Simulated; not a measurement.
All numbers below come from DFT PBE, scalar-relativistic, plane waves, PAW. All cells share a 420 eV cutoff and Γ-centred k meshes spaced at most about 0.3 Å⁻¹ (about 0.25 or finer for metals, 2π included). No spin polarisation.

These are static total energies at zero pressure.

Question: Order these relaxed structures of Al2Cu by energy, lowest first, with the energy over the lowest of them.
A.

```
Al Cu
1.0
     4.14095   -2.33825    0.00000
     4.14095    2.33825    0.00000
     0.00000    0.00000    4.57452
Al Cu
4 2
Direct
  0.97375 0.34846 0.75000
  0.65154 0.02625 0.75000
  0.34846 0.97375 0.25000
  0.02625 0.65154 0.25000
  0.32496 0.67504 0.75000
  0.67504 0.32496 0.25000
```

B.

```
Al Cu
1.0
     4.19611    0.00000    0.00000
    -2.09806    3.63394    0.00000
     0.00000    0.00000    3.01352
Al Cu
2 1
Direct
  0.66667 0.33333 0.75077
  0.33333 0.66667 0.24923
  0.00000 0.00000 0.00000
```

Answer: A (0 meV/atom), B (64 meV/atom). Forms: A Cmcm; B P-3m1. Counting all near atoms (those within 1.25 times the shortest distance at each site; a plus sign parts nearer from farther groups): A has Al 12, Cu 12; B has Al 3+8, Cu 6+2. Both come from invented guesses. The lowest form computed isn't among them: it has the fluorite type, space group Fm-3m (No. 225), 16.1 Å³/atom, is reached from a Materials Project cell (its symmetry changed) and lies 155 meV/atom below the best shown.

Cells relaxed within their symmetry can be saddle points. Some structure types and database cells were kept out of the candidates from the start, so a known form may be missing.
